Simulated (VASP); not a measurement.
The system is SrFeO3.

```
Sr Fe O
1.0
     3.82881    0.00000    0.00000
     0.00000    3.82881    0.00000
     0.00000    0.00000    3.82881
Sr Fe O
1 1 3
Direct
  0.00000 0.00000 0.00000
  0.50000 0.50000 0.50000
  0.50000 0.50000 0.00000
  0.50000 0.00000 0.50000
  0.00000 0.50000 0.50000
```

The cell is a database's computed one.

Program: VASP 6.6.1. Alike in all runs: task band structure; spin collinear, ferromagnetic start; cell as given; k mesh 5 × 5 × 5; cutoff (eV) 520; smearing fermi-dirac 0.05 eV.

Q: Order these runs on this cell by their pressure, lowest first.
A. level revPBE; potentials or basis VASP PAW PBE potentials, release 64 (Sr_sv, Fe, O); further INCAR settings ALGO = Fast; EDIFF = 1e-07
B. level PW91; potentials or basis VASP PAW PBE potentials, release 64 (Sr_sv, Fe, O); further INCAR settings ALGO = Fast; EDIFF = 1e-07
C. level SCAN; potentials or basis VASP PAW PBE potentials, release 64 (Sr_sv, Fe, O); further INCAR settings ALGO = Normal; EDIFF = 1e-07
D. level AM05; potentials or basis VASP PAW PBE potentials, release 64 (Sr_sv, Fe, O); further INCAR settings ALGO = Fast; EDIFF = 1e-07
E. level LDA; potentials or basis VASP PAW LDA potentials, release 64 (Sr_sv, Fe, O); further INCAR settings ALGO = Fast; EDIFF = 1e-07

A: E (-12.0 GPa), D (-5.1 GPa), C (-1.0 GPa), B (0.8 GPa), A (5.1 GPa).

Caveats: a cell with one magnetic atom can't hold antiferromagnetic order, which such compounds often take; the PAW data sets were made with another functional, which shifts forces and pressure a little (some runs).

Runs at the PBE level aren't shown here.

Wall times with 5 atoms in the input: LDA band structure, 2 min; revPBE band structure, 2.7 min; AM05 band structure, 3.1 min; PW91 band structure, 3.9 min; SCAN band structure, 7.2 min. They ran on one MPI rank of Intel Xeon Platinum 8559C (Emerald Rapids). Launch command: `mpirun -np 1 vasp_std > vasp.out`. Each time covers all that its run computed. The hosts were shared with other jobs, which can slow a run.
